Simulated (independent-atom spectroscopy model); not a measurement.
Microprobe k-ratios of CaSi₃Ir

Material: CaSi₃Ir, density 6.06 g/cm³ (from a DFT-relaxed cell). Simulated microprobe data: single-scattering Monte Carlo (8000 tracks, Dirac elastic cross sections, Joy-Luo stopping), k-ratios against notional pure-element standards, absorption on the way out, no fluorescence or Coster-Kronig feeding. H to Be give no line.

Input settings:

```yaml
task: "epma"
elements: ["Ca", "Si", "Ir"]
counts: [1, 3, 1]
density: 6.06   # g/cm^3
beam_energy: 15.0   # keV
take_off_angle: 40   # deg
```

Beam 15 keV at normal incidence, take-off angle 40°.

```csv
line,mass share (%),k-ratio,k / mass fraction,escaping fraction,mean depth (nm)
Ca Kα,12.7,0.125,0.99,0.80,260
Si Kα,26.6,0.267,1.00,0.76,290
Ir Mα,60.7,0.471,0.78,0.69,290
```

Run: 0.65 s of CPU time on 1 thread of Intel(R) Xeon(R) Processor @ 2.60GHz (shared host), peak memory 0.87 GiB. The time includes the standards where they had not yet been cached.
